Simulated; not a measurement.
# ZrSi: response properties, part 3 of 4

The task, for ZrSi: relax the cell, relax to small forces and stress, compute the phonons at Γ and, if it has a gap, its response to an electric field and compute the elastic constants.

DFT LDA, scalar-relativistic, plane waves, PAW.

### Step 5. Zone-centre modes

The input, input.yaml:

```yaml
crystal:
  lattice:
    - [1.8548461712, -4.908228972, 0.0]
    - [1.8548461712, 4.908228972, 0.0]
    - [0.0, 0.0, 3.7183650513]
  atoms:
    - { symbol: Zr, position: [0.3549622699, 0.6450377301, 0.25] }
    - { symbol: Zr, position: [0.6450377301, 0.3549622699, 0.75] }
    - { symbol: Si, position: [0.0787107709, 0.9212892291, 0.25] }
    - { symbol: Si, position: [0.9212892291, 0.0787107709, 0.75] }
basis:
  ecutwfc: 420
kpoints:
  mp_grid: { grid: [12, 12, 12] }
hamiltonian:
  xc: lda
scf:
  occupations: { method: fermi_dirac, width: 0.15 }
output:
  eigenvalues: true
phonons:
  method: dfpt
  eigenvectors: true
```

Started as:

```sh
> dft run input.yaml --threads 4 --pin off --max-ram 10240MiB --backend cpu --events-out ev --progress --plain --runs-dir out
```

Output:

```text
Warning: RAYON_NUM_THREADS=4 ignored (pool sized by the plan → 4); use --threads N
band count auto-derived: 21 (N_el = 32.0; filled up to band 16; 20 by the electrons, moments and atoms)
zone centre: on kpoints.mp_grid the ground state, and the responses unless they are solved on pairs of k-points, stand on 301 of the mesh's 1728 k-points, reduced under 4 symmetry operations, with k and −k counted as one. Each operation leaves every solved displacement unchanged or reverses it
[... 7 set-up lines as earlier in the session ...]
Crystal: 4 atoms, lattice volume = 67.704 Å³
Basis set: ecut = 420 eV, 1343 PW (Γ), exchange–correlation on 72×72×60 points (8 copies of the dense FFT grid, shifted against one another)
Bands: 21, of which v1, the nominal top of the filled ones, is band 16 counted from 1 (15 counted from 0)
[... 1 set-up line as earlier in the session ...]
k-points: 301 of 1728 (irreducible under 4 space group operations, time reversal used)
[... 10 set-up lines as earlier in the session ...]
SCF iter   1: F=—  HF=-9376.382527 eV  |F-HF|=—  |Δ(HF+E_count)|=         —  Δρ=5.39e-3  dr2=1.75e-2  ethr=1.77e-3  ⟨swp⟩=5.0  Hψ=30565  notcnv=0
preconditioner: auto → Kerker (q_TF=auto, 2.408 Å⁻¹)  [metal: Δε(μ)=0.012 eV  Ē_g=6.210 eV  σ=0.150 eV  W_gap=0.02  n_scr=12 (ndim 8)  ℏωp=18.1 eV  f_vac=0.000  D(μ)=1.24/eV (n_scr^D=8)]
SCF iter   2: F=—  HF=-9376.379634 eV  |F-HF|=—  |Δ(HF+E_count)|=   2.89e-3  Δρ=2.99e-3  dr2=5.02e-3  ethr=5.46e-5  ⟨swp⟩=1.0  Hψ=8729  notcnv=0
SCF iter   3: F=—  HF=-9376.378597 eV  |F-HF|=—  |Δ(HF+E_count)|=   1.04e-3  Δρ=4.16e-4  dr2=1.14e-4  ethr=1.57e-5  ⟨swp⟩=2.4  Hψ=9117  notcnv=0
SCF iter   4: F=—  HF=-9376.378569 eV  |F-HF|=—  |Δ(HF+E_count)|=   2.78e-5  Δρ=6.59e-5  dr2=1.40e-6  ethr=3.56e-7  ⟨swp⟩=2.0  Hψ=8704  notcnv=0
SCF iter   5: F=—  HF=-9376.378568 eV  |F-HF|=—  |Δ(HF+E_count)|=   4.17e-7  Δρ=1.13e-5  dr2=1.00e-7  ethr=4.38e-9  ⟨swp⟩=2.3  Hψ=10691  notcnv=0
SCF iter   6: F=—  HF=-9376.378568 eV  |F-HF|=—  |Δ(HF+E_count)|=   2.30e-8  Δρ=1.93e-6  dr2=2.56e-9  ethr=3.14e-10  ⟨swp⟩=2.1  Hψ=8320  notcnv=0
SCF iter   7: F=—  HF=-9376.378568 eV  |F-HF|=—  |Δ(HF+E_count)|=  4.80e-10  Δρ=3.87e-7  dr2=1.07e-10  ethr=7.99e-12  ⟨swp⟩=2.7  Hψ=10906  notcnv=0
SCF iter   8: F=-9376.378568 eV  HF=-9376.378568 eV  |F-HF|=3.64e-12  |Δ(HF+E_count)|=  3.46e-11  Δρ=5.91e-8  dr2=2.95e-12  ethr=1.00e-12  ⟨swp⟩=5.1  Hψ=27761  notcnv=0
SCF 1 converged in 8 iterations: F = -9376.378568 eV  dr2 = 2.95e-12
DFPT response loops at Γ: preconditioner auto → Kerker (q_TF=auto, 2.408 Å⁻¹) (partly filled bands, converged f_vac=0.000); β = 1.00, the filter's whole step (`scf.mixing.beta` (0.50) is not read by the response loops under this deck's `scf.mixing.preconditioner`; to damp them name `kerker` or `kerker_dos`, under which they read `scf.mixing.beta`, and type it under 1.00, their step now; both keys bind the ground state too); Broyden in place of MSR1
SCF converged after 8 iterations
Free energy (F): -9376.378568 eV
Harris-Foulkes:  -9376.378568 eV  (|F-HF|=3.64e-12)
Internal energy: -9376.281893 eV  (E = F + TS)
E sigma→0 (E₀):  -9376.330231 eV
Entropy (-TS):   -0.096675 eV (-24.169 meV/atom)
Fermi energy:    13.947039 eV
--- Per-component energies (eV) ---
  E_band       = -131.768833
  E_kinetic    = 758.770756
  E_local      = -1312.080427  (includes V_loc(G=0)·N_el)
  E_nonlocal   = 221.775760
  E_hartree    = 428.166050
  E_xc         = -436.632951
  E_vxc        = -483.385159  (∫ρ·V_xc dr)
  E_paw        = -6671.002180  (= ΣΔE_a)
  E_vpaw       = -173.181907  (= ΣTr[D̂ρ^β])
  E_aug_tail   = 0.000057  (compensation charges beyond the density's cutoff)
  E_ewald      = -2366.188421
  E_core_change = 0.909463  (= ΣΔE_core)
  E_smearing   = -0.096675  (= −TS)
  E_closure    = 0.000000  (closes the sum)
  Σ components = -9376.378568   (vs F -9376.378568, Δ=0.00e0)
--- Band table (eV; the first three rows and the last of 301) ---
  k-point 0: bands = ["-34.5026", "-34.4160", "-12.8638", "-12.6846", "-12.6516", "-12.5217", "-12.4302", "-12.4045", "2.4560", "6.9722", "10.6063", "11.2784", "11.4093", "11.5476", "13.1591", "14.4754", "14.4800", "15.1321", "15.4815", "16.0936", "16.3270"]
  k-point 1: bands = ["-34.5006", "-34.4169", "-12.8556", "-12.6921", "-12.6483", "-12.5228", "-12.4455", "-12.4103", "2.5380", "7.0101", "10.5764", "10.6682", "11.5024", "11.9775", "13.0438", "13.9866", "14.4295", "15.2033", "15.8520", "15.9983", "16.4564"]
  k-point 2: bands = ["-34.4947", "-34.4197", "-12.8320", "-12.7117", "-12.6388", "-12.5262", "-12.4876", "-12.4281", "2.7803", "7.0783", "9.7962", "10.8404", "11.3901", "12.4206", "12.6998", "13.2378", "14.3897", "15.4051", "15.9478", "16.2689", "16.6704"]
  k-point 300: bands = ["-34.4509", "-34.4509", "-12.9188", "-12.9188", "-12.5707", "-12.5707", "-12.4212", "-12.4212", "5.4258", "5.4258", "9.1877", "9.1877", "12.0116", "12.0116", "12.6720", "12.6720", "14.5930", "14.5930", "15.4858", "15.4858", "17.0788"]
--- Phonons (Γ-DFPT): 6 representative perturbations + reference, on 301 of 1728 k-points (Σ response iterations 18) ---
  k mesh reduced under 4 symmetry operations, with k and −k counted as one. Each operation leaves every solved displacement unchanged or reverses it
  ASR residual: 6.821e-4 → 0.000e0 eV/Å²; symmetrization residual: 1.930e-6 eV/Å²
  ASR residual per site (eV/Å²): 6.82e-4 6.82e-4 1.63e-5 1.63e-5
  Γ frequencies (cm⁻¹): 0.00 0.00 0.00 164.04 164.71 196.25 313.08 318.43 323.44 359.10 373.64 409.27
  non-analytic LO–TO correction: not included (Born effective charges unavailable; polar crystals: no LO–TO splitting at Γ)
```

It took 85 s on 4 threads of an Arm CPU, shared host; peak memory 1.8 GiB.

The optical modes at Γ, the three translations left out (i: imaginary):

| cm⁻¹ | modes |
| --- | --- |
| 164 | 1 |
| 165 | 1 |
| 196 | 1 |
| 313 | 1 |
| 318 | 1 |
| 323 | 1 |
| 359 | 1 |
| 374 | 1 |
| 409 | 1 |

Displacements in the lowest optical mode (164 cm⁻¹), eigenvector over the root of the mass, scaled so that the longest move is 1.

| atom | x | y | z |
| --- | --- | --- | --- |
| Zr1 | 1.00 | 0.00 | 0.00 |
| Zr2 | -1.00 | 0.00 | 0.00 |
| Si3 | -0.94 | 0.00 | 0.00 |
| Si4 | 0.94 | 0.00 | 0.00 |

Displacements in the highest mode (409 cm⁻¹), eigenvector over the root of the mass, scaled so that the longest move is 1.

| atom | x | y | z |
| --- | --- | --- | --- |
| Zr1 | 0.00 | 0.00 | -0.15 |
| Zr2 | 0.00 | 0.00 | 0.15 |
| Si3 | 0.00 | 0.00 | -1.00 |
| Si4 | 0.00 | 0.00 | 1.00 |

### Step 6. Elastic constants, atoms relaxed

Edit input.yaml of step 5 so:

```diff
@@ -19,5 +19,8 @@
 output:
+  forces: true
+  stress: true
   eigenvalues: true
-phonons:
-  method: dfpt
-  eigenvectors: true
+elastic:
+  mode: relaxed_ion
+  amplitude: 0.005
+  stencil: two_point
```

Started as:

```sh
> dft run input.yaml --threads 4 --pin off --max-ram 10240MiB --backend cpu --events-out ev --progress --plain --runs-dir out
```

Output:

```text
Warning: RAYON_NUM_THREADS=4 ignored (pool sized by the plan → 4); use --threads N
band count auto-derived: 23 (N_el = 32.0; filled up to band 16; 20 by the electrons, moments and atoms)
[... 7 set-up lines as earlier in the session ...]
Crystal: 4 atoms, lattice volume = 67.704 Å³
Basis set: ecut = 420 eV, 1343 PW (Γ)
Bands: 23, of which v1, the nominal top of the filled ones, is band 16 counted from 1 (15 counted from 0)
[... 2 set-up lines as earlier in the session ...]
k-points: 301 of 1728
[... 10 set-up lines as earlier in the session ...]
SCF iter   1: F=—  HF=-9376.382484 eV  |F-HF|=—  |Δ(HF+E_count)|=         —  Δρ=5.39e-3  dr2=1.78e-2  ethr=1.77e-3  ⟨swp⟩=5.1  Hψ=33668  notcnv=0
preconditioner: auto → Kerker (q_TF=auto, 2.408 Å⁻¹)  [metal: Δε(μ)=0.012 eV  Ē_g=6.824 eV  σ=0.150 eV  W_gap=0.02  n_scr=12 (ndim 8)  ℏωp=18.1 eV  f_vac=0.000  D(μ)=1.24/eV (n_scr^D=8)]
SCF iter   2: F=—  HF=-9376.379613 eV  |F-HF|=—  |Δ(HF+E_count)|=   2.87e-3  Δρ=3.00e-3  dr2=4.95e-3  ethr=5.55e-5  ⟨swp⟩=1.0  Hψ=9331  notcnv=0
SCF iter   3: F=—  HF=-9376.378599 eV  |F-HF|=—  |Δ(HF+E_count)|=   1.01e-3  Δρ=4.29e-4  dr2=1.31e-4  ethr=1.55e-5  ⟨swp⟩=2.5  Hψ=9828  notcnv=0
SCF iter   4: F=—  HF=-9376.378569 eV  |F-HF|=—  |Δ(HF+E_count)|=   3.06e-5  Δρ=6.53e-5  dr2=1.54e-6  ethr=4.11e-7  ⟨swp⟩=2.1  Hψ=9191  notcnv=0
SCF iter   5: F=—  HF=-9376.378568 eV  |F-HF|=—  |Δ(HF+E_count)|=   7.42e-7  Δρ=1.13e-5  dr2=9.67e-8  ethr=4.82e-9  ⟨swp⟩=2.2  Hψ=11430  notcnv=0
SCF iter   6: F=—  HF=-9376.378568 eV  |F-HF|=—  |Δ(HF+E_count)|=   2.11e-8  Δρ=1.64e-6  dr2=1.86e-9  ethr=3.02e-10  ⟨swp⟩=2.4  Hψ=9245  notcnv=0
SCF iter   7: F=—  HF=-9376.378568 eV  |F-HF|=—  |Δ(HF+E_count)|=  2.71e-10  Δρ=3.19e-7  dr2=7.86e-11  ethr=5.80e-12  ⟨swp⟩=2.3  Hψ=11637  notcnv=0
SCF iter   8: F=—  HF=-9376.378568 eV  |F-HF|=—  |Δ(HF+E_count)|=  2.00e-11  Δρ=5.87e-8  dr2=2.97e-12  ethr=2.46e-13 (applied; sched 1.00e-12)  ⟨swp⟩=2.6  Hψ=12002  notcnv=0
SCF iter   9: F=—  HF=-9376.378568 eV  |F-HF|=—  |Δ(HF+E_count)|=  1.82e-12  Δρ=1.24e-8  dr2=1.72e-13  ethr=9.28e-15 (applied; sched 1.00e-12)  ⟨swp⟩=2.3  Hψ=9544  notcnv=0
SCF iter  10: F=-9376.378568 eV  HF=-9376.378568 eV  |F-HF|=0.00e0  |Δ(HF+E_count)|=  1.82e-12  Δρ=1.74e-9  dr2=2.67e-15  ethr=1.00e-12  ⟨swp⟩=4.0  Hψ=20171  notcnv=0
SCF 1 converged in 10 iterations: F = -9376.378568 eV  dr2 = 2.67e-15
[... 15 lines left out ...]
SCF 2 converged in 9 iterations: F = -9376.377199 eV  dr2 = 8.66e-14
relax step   1: F+E_penalty+E_count = -9376.37719941 eV  Δ(F+E_penalty+E_count) = +0.000e0 eV  max|allowed force component| = 2.533e-2 eV/Å  Δτ_max = 0.0000 Å  (9 SCF iters, accepted)
[... from here on, the SCF cycles and remarks between the steps are left out, and one step in 2 is shown ...]
relax step   2: F+E_penalty+E_count = -9376.37705063 eV  Δ(F+E_penalty+E_count) = +1.488e-4 eV  max|allowed force component| = 5.896e-2 eV/Å  Δτ_max = 0.0059 Å  (8 SCF iters, rejected (line search))
relax step   4: F+E_penalty+E_count = -9376.37728294 eV  Δ(F+E_penalty+E_count) = -8.388e-6 eV  max|allowed force component| = 1.681e-4 eV/Å  Δτ_max = 0.0008 Å  (7 SCF iters, accepted)
relax step   6: F+E_penalty+E_count = -9376.37728294 eV  Δ(F+E_penalty+E_count) = -1.342e-9 eV  max|allowed force component| = 1.362e-7 eV/Å  Δτ_max = 0.0000 Å  (5 SCF iters, accepted)
relax step   2: F+E_penalty+E_count = -9376.37731804 eV  Δ(F+E_penalty+E_count) = -8.092e-5 eV  max|allowed force component| = 6.442e-4 eV/Å  Δτ_max = 0.0021 Å  (8 SCF iters, accepted)
relax step   1: F+E_penalty+E_count = -9376.37661440 eV  Δ(F+E_penalty+E_count) = +0.000e0 eV  max|allowed force component| = 2.439e-2 eV/Å  Δτ_max = 0.0000 Å  (9 SCF iters, accepted)
relax step   3: F+E_penalty+E_count = -9376.37665320 eV  Δ(F+E_penalty+E_count) = -3.880e-5 eV  max|allowed force component| = 1.143e-3 eV/Å  Δτ_max = 0.0016 Å  (8 SCF iters, accepted)
relax step   5: F+E_penalty+E_count = -9376.37665329 eV  Δ(F+E_penalty+E_count) = -5.428e-9 eV  max|allowed force component| = 1.704e-7 eV/Å  Δτ_max = 0.0000 Å  (5 SCF iters, accepted)
relax step   2: F+E_penalty+E_count = -9376.37670864 eV  Δ(F+E_penalty+E_count) = -3.276e-5 eV  max|allowed force component| = 1.517e-3 eV/Å  Δτ_max = 0.0015 Å  (8 SCF iters, accepted)
relax step   1: F+E_penalty+E_count = -9376.37708458 eV  Δ(F+E_penalty+E_count) = +0.000e0 eV  max|allowed force component| = 1.946e-2 eV/Å  Δτ_max = 0.0000 Å  (9 SCF iters, accepted)
relax step   3: F+E_penalty+E_count = -9376.37711396 eV  Δ(F+E_penalty+E_count) = -2.938e-5 eV  max|allowed force component| = 2.052e-3 eV/Å  Δτ_max = 0.0012 Å  (8 SCF iters, accepted)
relax step   5: F+E_penalty+E_count = -9376.37711430 eV  Δ(F+E_penalty+E_count) = -2.017e-9 eV  max|allowed force component| = 1.081e-7 eV/Å  Δτ_max = 0.0000 Å  (5 SCF iters, accepted)
relax step   2: F+E_penalty+E_count = -9376.37714342 eV  Δ(F+E_penalty+E_count) = -2.912e-5 eV  max|allowed force component| = 4.552e-4 eV/Å  Δτ_max = 0.0011 Å  (8 SCF iters, accepted)
relax step   1: F+E_penalty+E_count = -9376.37808946 eV  Δ(F+E_penalty+E_count) = +0.000e0 eV  max|allowed force component| = 1.809e-2 eV/Å  Δτ_max = 0.0000 Å  (9 SCF iters, accepted)
relax step   3: F+E_penalty+E_count = -9376.37813225 eV  Δ(F+E_penalty+E_count) = -4.279e-5 eV  max|allowed force component| = 7.858e-3 eV/Å  Δτ_max = 0.0020 Å  (7 SCF iters, accepted)
relax step   5: F+E_penalty+E_count = -9376.37813629 eV  Δ(F+E_penalty+E_count) = -2.432e-6 eV  max|allowed force component| = 1.911e-5 eV/Å  Δτ_max = 0.0004 Å  (6 SCF iters, accepted)
relax step   2: F+E_penalty+E_count = -9376.37813621 eV  Δ(F+E_penalty+E_count) = -4.675e-5 eV  max|allowed force component| = 2.014e-4 eV/Å  Δτ_max = 0.0021 Å  (7 SCF iters, accepted)
relax step   4: F+E_penalty+E_count = -9376.37813621 eV  Δ(F+E_penalty+E_count) = -2.619e-10 eV  max|allowed force component| = 8.941e-6 eV/Å  Δτ_max = 0.0000 Å  (4 SCF iters, accepted)
relax step   2: F+E_penalty+E_count = -9376.37769445 eV  Δ(F+E_penalty+E_count) = -3.125e-9 eV  max|allowed force component| = 6.191e-4 eV/Å  Δτ_max = 0.0001 Å  (6 SCF iters, accepted)
relax step   4: F+E_penalty+E_count = -9376.37769447 eV  Δ(F+E_penalty+E_count) = -2.867e-9 eV  max|allowed force component| = 2.400e-6 eV/Å  Δτ_max = 0.0000 Å  (5 SCF iters, accepted)
relax step   2: F+E_penalty+E_count = -9376.37769445 eV  Δ(F+E_penalty+E_count) = -3.125e-9 eV  max|allowed force component| = 6.191e-4 eV/Å  Δτ_max = 0.0001 Å  (6 SCF iters, accepted)
relax step   4: F+E_penalty+E_count = -9376.37769447 eV  Δ(F+E_penalty+E_count) = -2.865e-9 eV  max|allowed force component| = 2.398e-6 eV/Å  Δτ_max = 0.0000 Å  (5 SCF iters, accepted)
relax step   2: F+E_penalty+E_count = -9376.37782378 eV  Δ(F+E_penalty+E_count) = +1.869e-4 eV  max|allowed force component| = 6.260e-2 eV/Å  Δτ_max = 0.0076 Å  (8 SCF iters, rejected (line search))
relax step   4: F+E_penalty+E_count = -9376.37810164 eV  Δ(F+E_penalty+E_count) = -1.470e-7 eV  max|allowed force component| = 8.425e-4 eV/Å  Δτ_max = 0.0001 Å  (5 SCF iters, accepted)
relax step   1: F+E_penalty+E_count = -9376.37801071 eV  Δ(F+E_penalty+E_count) = +0.000e0 eV  max|allowed force component| = 3.465e-2 eV/Å  Δτ_max = 0.0000 Å  (9 SCF iters, accepted)
relax step   3: F+E_penalty+E_count = -9376.37810150 eV  Δ(F+E_penalty+E_count) = -9.079e-5 eV  max|allowed force component| = 1.380e-3 eV/Å  Δτ_max = 0.0028 Å  (8 SCF iters, accepted)
relax step   5: F+E_penalty+E_count = -9376.37810173 eV  Δ(F+E_penalty+E_count) = -8.442e-8 eV  max|allowed force component| = 5.325e-6 eV/Å  Δτ_max = 0.0001 Å  (5 SCF iters, accepted)
[... 3 lines left out ...]
SCF 65 converged in 2 iterations: F = -9376.378102 eV  dr2 = 5.36e-15
SCF converged after 10 iterations
Free energy (F): -9376.378568 eV
Harris-Foulkes:  -9376.378568 eV  (|F-HF|=0.00e0)
Internal energy: -9376.281893 eV  (E = F + TS)
E sigma→0 (E₀):  -9376.330230 eV
Entropy (-TS):   -0.096675 eV (-24.169 meV/atom)
Fermi energy:    13.947039 eV
--- Per-component energies (eV) ---
  E_band       = -131.768832
  E_kinetic    = 758.770753
  E_local      = -1312.080418  (includes V_loc(G=0)·N_el)
  E_nonlocal   = 221.775763
  E_hartree    = 428.166040
  E_xc         = -436.632951
  E_vxc        = -483.385157  (∫ρ·V_xc dr)
  E_paw        = -6671.002180  (= ΣΔE_a)
  E_vpaw       = -173.181913  (= ΣTr[D̂ρ^β])
  E_aug_tail   = 0.000057  (compensation charges beyond the density's cutoff)
  E_ewald      = -2366.188421
  E_core_change = 0.909463  (= ΣΔE_core)
  E_smearing   = -0.096675  (= −TS)
  E_closure    = 0.000000  (closes the sum)
  Σ components = -9376.378568   (vs F -9376.378568, Δ=0.00e0)
--- Forces (eV/Å), atoms counted from 1 ---
  atom   1  Zr     0.00000000     0.00003200     0.00000000
  atom   2  Zr     0.00000000    -0.00003200     0.00000000
  atom   3  Si     0.00000000     0.00002937     0.00000000
  atom   4  Si     0.00000000    -0.00002937     0.00000000
  max |Σ_I F_I| component: 0.00e0 eV/Å
--- Stress (GPa, compression-positive) ---
        0.002366       0.000000       0.000000
        0.000000       0.000660       0.000000
        0.000000       0.000000      -0.001227
  P = ⅓ Tr σ = 0.0006 GPa (0.006 kbar)
--- Band table (eV; the first three rows and the last of 301) ---
  k-point 0: bands = ["-34.5026", "-34.4160", "-12.8638", "-12.6846", "-12.6516", "-12.5217", "-12.4302", "-12.4045", "2.4560", "6.9722", "10.6063", "11.2784", "11.4093", "11.5476", "13.1591", "14.4754", "14.4800", "15.1321", "15.4815", "16.0936", "16.3270", "17.4696", "17.6846"]
  k-point 1: bands = ["-34.5006", "-34.4169", "-12.8556", "-12.6921", "-12.6483", "-12.5228", "-12.4455", "-12.4103", "2.5380", "7.0101", "10.5764", "10.6682", "11.5024", "11.9775", "13.0438", "13.9866", "14.4295", "15.2033", "15.8520", "15.9983", "16.4564", "17.7414", "17.9733"]
  k-point 2: bands = ["-34.4947", "-34.4197", "-12.8320", "-12.7117", "-12.6388", "-12.5262", "-12.4876", "-12.4281", "2.7803", "7.0783", "9.7962", "10.8404", "11.3901", "12.4206", "12.6998", "13.2378", "14.3897", "15.4051", "15.9478", "16.2689", "16.6704", "18.3471", "18.8041"]
  k-point 300: bands = ["-34.4509", "-34.4509", "-12.9188", "-12.9188", "-12.5707", "-12.5707", "-12.4212", "-12.4212", "5.4258", "5.4258", "9.1877", "9.1877", "12.0116", "12.0116", "12.6720", "12.6720", "14.5930", "14.5930", "15.4858", "15.4858", "17.0788", "17.0788", "19.9694"]
--- Elastic constants: 6 strain directions × 2 members + reference (group order 8) ---
  dense FFT box of the reference and of every strained cell: 36×36×25
  strains applied: 11, 22, 33, 23, 13, 12; error gains: componentwise 1.00 (the most a stress slope's error grows in a printed constant), spectral 1.00 (1 for all six strains in a standard setting)
  C = ∂σ_k/∂η_j (tension-positive GPa; Voigt order 11 22 33 23 13 12):
       239.676     74.133    130.495      0.000      0.000      0.000
        74.111    357.422     72.447      0.000      0.000      0.000
       130.486     72.446    272.367      0.000      0.000      0.000
         0.000      0.000      0.000     81.872      0.000      0.000
         0.000      0.000      0.000      0.000    165.154      0.000
         0.000      0.000      0.000      0.000      0.000     88.516
  reference stress σ⁰ (GPa):     -0.002     -0.001      0.001     -0.000     -0.000     -0.000
  C* (energy form; C + prestress term) asymmetry max|C*_kj − C*_jk| = 1.985e-2 GPa — a small one proves nothing (zero by symmetry where the batch's group is 432, −43m or m−3m); a large one is finite-difference/SCF noise where every solve meets its electron count
  moduli (Voigt/Reuss/Hill, GPa): K = 158.18/157.16/157.67   G = 106.60/94.21/100.40   E = 248.47   ν = 0.237
  mechanically stable: yes (min eigenvalue of sym C = 81.87 GPa)
  the stresses are not corrected for the forces that the relaxations left standing (`elastic.f_tol`)
  strain η (Voigt 11):  stress-route row diagonal C_11 = 239.68 GPa, energy-path curvature d²(F+E_count+ΔE)/dδ²/Ω₀ = 239.66 GPa
         δ    σ_11 (GPa)             F (eV)   n_scf  n_hpsi   n_pw
    -5.000e-3      -1.2177       -9376.3772829       2   59144   1339   relax 6 steps, max|allowed force component| 1.36e-7 eV/Å
     5.000e-3       1.1791       -9376.3773181       2   58989   1352   relax 3 steps, max|allowed force component| 3.02e-6 eV/Å
  strain η (Voigt 22):  stress-route row diagonal C_22 = 357.42 GPa, energy-path curvature d²(F+E_count+ΔE)/dδ²/Ω₀ = 357.40 GPa
         δ    σ_22 (GPa)             F (eV)   n_scf  n_hpsi   n_pw
    -5.000e-3      -1.8237       -9376.3766533       2   59271   1343   relax 5 steps, max|allowed force component| 1.70e-7 eV/Å
     5.000e-3       1.7505       -9376.3767088       2   59039   1348   relax 3 steps, max|allowed force component| 1.72e-5 eV/Å
  strain η (Voigt 33):  stress-route row diagonal C_33 = 272.37 GPa, energy-path curvature d²(F+E_count+ΔE)/dδ²/Ω₀ = 272.36 GPa
         δ    σ_33 (GPa)             F (eV)   n_scf  n_hpsi   n_pw
    -5.000e-3      -1.3844       -9376.3771143       2   59186   1336   relax 5 steps, max|allowed force component| 1.08e-7 eV/Å
     5.000e-3       1.3393       -9376.3771434       2   59130   1348   relax 3 steps, max|allowed force component| 7.59e-6 eV/Å
  strain η (Voigt 23):  stress-route row diagonal C_44 = 81.87 GPa, energy-path curvature d²(F+E_count+ΔE)/dδ²/Ω₀ = 81.87 GPa
         δ    σ_23 (GPa)             F (eV)   n_scf  n_hpsi   n_pw
    -5.000e-3      -0.4093       -9376.3781363       2   93410   1343   relax 5 steps, max|allowed force component| 1.91e-5 eV/Å
     5.000e-3       0.4094       -9376.3781362       2   93569   1343   relax 4 steps, max|allowed force component| 8.94e-6 eV/Å
  strain η (Voigt 13):  stress-route row diagonal C_55 = 165.15 GPa, energy-path curvature d²(F+E_count+ΔE)/dδ²/Ω₀ = 165.16 GPa
         δ    σ_13 (GPa)             F (eV)   n_scf  n_hpsi   n_pw
    -5.000e-3      -0.8258       -9376.3776945       2   93631   1343   relax 4 steps, max|allowed force component| 2.40e-6 eV/Å
     5.000e-3       0.8258       -9376.3776945       2   93618   1343   relax 4 steps, max|allowed force component| 2.40e-6 eV/Å
  strain η (Voigt 12):  stress-route row diagonal C_66 = 88.52 GPa, energy-path curvature d²(F+E_count+ΔE)/dδ²/Ω₀ = 88.52 GPa
         δ    σ_12 (GPa)             F (eV)   n_scf  n_hpsi   n_pw
    -5.000e-3      -0.4426       -9376.3781017       2  101955   1343   relax 5 steps, max|allowed force component| 5.32e-6 eV/Å
     5.000e-3       0.4426       -9376.3781017       2  101862   1343   relax 5 steps, max|allowed force component| 5.33e-6 eV/Å
```

Wall time 8 min (4 threads of an Arm CPU, shared host); peak memory 1 GiB.

Derived from the tensor and the density, 5.852 g/cm³, with v_l = √((B+4G/3)/ρ), v_t = √(G/ρ), v_m = [(2/v_t³+1/v_l³)/3]^(−1/3) and Θ = (ħ/k_B)·v_m·(6π²n/V)^(1/3):

| quantity | value |
| --- | --- |
| bulk modulus B | 157.7 GPa |
| shear modulus G | 100.4 GPa |
| B/G | 1.57 |
| universal anisotropy index | 0.66 |
| sound speeds v_l, v_t | 7058, 4142 m/s |
| Debye temperature Θ | 532 K |

Young's modulus by Cartesian direction:

| direction | E (GPa) |
| --- | --- |
| (1, 0, 0) | 173 |
| (0, 1, 0) | 329 |
| (0, 0, 1) | 198 |
| (1, 1, 0) | 213 |
| (1, 0, 1) | 342 |
| (0, 1, 1) | 207 |
| (1, 1, 1) | 250 |

[end of part 3 of 4]
